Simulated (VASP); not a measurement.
Wanted: the native input for a VASP 6.6.1 run.

```yaml
Task: band structure
Functional: optB86b-vdW
Potentials_or_basis: VASP PAW PBE potentials, release 64 (Ba_sv, O_s)
Cutoff: 400 eV
k_mesh: 10 × 10 × 10
Occupations: methfessel-paxton, width 0.005 eV
Spin: no spin polarisation
Further_INCAR_settings: ALGO = Fast; EDIFF = 1e-06; NBANDS = 18; IMIX = 1; AMIX = 0.2
```

BaO2:

```
Ba O
1.0
    -1.90080    1.90080    3.38930
     1.90080   -1.90080    3.38930
     1.90080    1.90080   -3.38930
Ba O
1 2
Cartesian
  0.0000 0.0000 0.0000
  0.0000 0.0000 4.1302
  0.0000 0.0000 2.6484
```

These files were run (other wordings do the same):

POSCAR

```
BaO2
4.3259
   -0.439399893664      0.439399893664      0.783490140780
    0.439399893664     -0.439399893664      0.783490140780
    0.439399893664      0.439399893664     -0.783490140780
Ba O
1 2
Direct
    0.0000000000      0.0000000000      0.0000000000
    0.6093000000      0.6093000000      0.0000000000
    0.3907000000      0.3907000000      0.0000000000
```

INCAR.step1

```
SYSTEM = BaO2
PREC = Accurate
ENCUT = 400
EDIFF = 1E-6
ISMEAR = 1
SIGMA = 0.005
LREAL = .False.
LASPH = .True.
NELM = 80
ALGO = Fast
ISIF = 2
LWAVE = .False.
LCHARG = .True.
GGA = MK
LUSE_VDW = .True.
AGGAC = 0.0
PARAM1 = 0.1234
PARAM2 = 1.0
NBANDS = 18
IMIX = 1
AMIX = 0.2
```

KPOINTS.step1

```
regular mesh
0
Gamma
  10 10 10
  0 0 0
```

INCAR.step2

```
SYSTEM = BaO2
PREC = Accurate
ENCUT = 400
EDIFF = 1E-6
ISMEAR = 0
SIGMA = 0.05
LREAL = .False.
LASPH = .True.
NELM = 80
ALGO = Fast
ISIF = 2
LWAVE = .False.
LCHARG = .False.
GGA = MK
LUSE_VDW = .True.
AGGAC = 0.0
PARAM1 = 0.1234
PARAM2 = 1.0
NBANDS = 18
IMIX = 1
AMIX = 0.2
ICHARG = 11
```

KPOINTS.step2

```
path GXYSGZS1NPY1Z,XP
10
line-mode
reciprocal
 0.0000000000  0.0000000000  0.0000000000  G
 0.0000000000  0.0000000000  0.5000000000  X

 0.0000000000  0.0000000000  0.5000000000  X
-0.1572616499  0.1572616499  0.5000000000  Y

-0.1572616499  0.1572616499  0.5000000000  Y
-0.3286308249  0.3286308249  0.3286308249  S

-0.3286308249  0.3286308249  0.3286308249  S
 0.0000000000  0.0000000000  0.0000000000  G

 0.0000000000  0.0000000000  0.0000000000  G
 0.5000000000  0.5000000000 -0.5000000000  Z

 0.5000000000  0.5000000000 -0.5000000000  Z
 0.3286308249  0.6713691751 -0.3286308249  S1

 0.3286308249  0.6713691751 -0.3286308249  S1
 0.0000000000  0.5000000000  0.0000000000  N

 0.0000000000  0.5000000000  0.0000000000  N
 0.2500000000  0.2500000000  0.2500000000  P

 0.2500000000  0.2500000000  0.2500000000  P
 0.5000000000  0.5000000000 -0.1572616499  Y1

 0.5000000000  0.5000000000 -0.1572616499  Y1
 0.5000000000  0.5000000000 -0.5000000000  Z

 0.0000000000  0.0000000000  0.5000000000  X
 0.2500000000  0.2500000000  0.2500000000  P
```

Potentials or basis: VASP PAW PBE potentials, release 64 (Ba_sv, O_s).

Launch:

```console
$ cat potpaw_PBE.64/Ba_sv/POTCAR potpaw_PBE.64/O_s/POTCAR > POTCAR
$ cp INCAR.step1 INCAR
$ cp KPOINTS.step1 KPOINTS
$ mpirun -np 1 vasp_std > vasp.out
$ cp INCAR.step2 INCAR
$ cp KPOINTS.step2 KPOINTS
$ mpirun -np 1 vasp_std > vasp.out
```

Results of the run:

```yaml
Band_gap_on_the_k_mesh: 2.18 eV, direct
Band_gap_along_the_path: 2.18 eV, direct
```

Caveat: the log is that of the step along the path at fixed density, whose energy, stress, charges and moments have no meaning; spin-orbit coupling is left out, which moves the levels of the heavy elements.

Wall time 5.5 min on 1 thread of Intel(R) Xeon(R) Platinum 8488C (Sapphire Rapids) (shared host), peak memory 0.35 GiB.
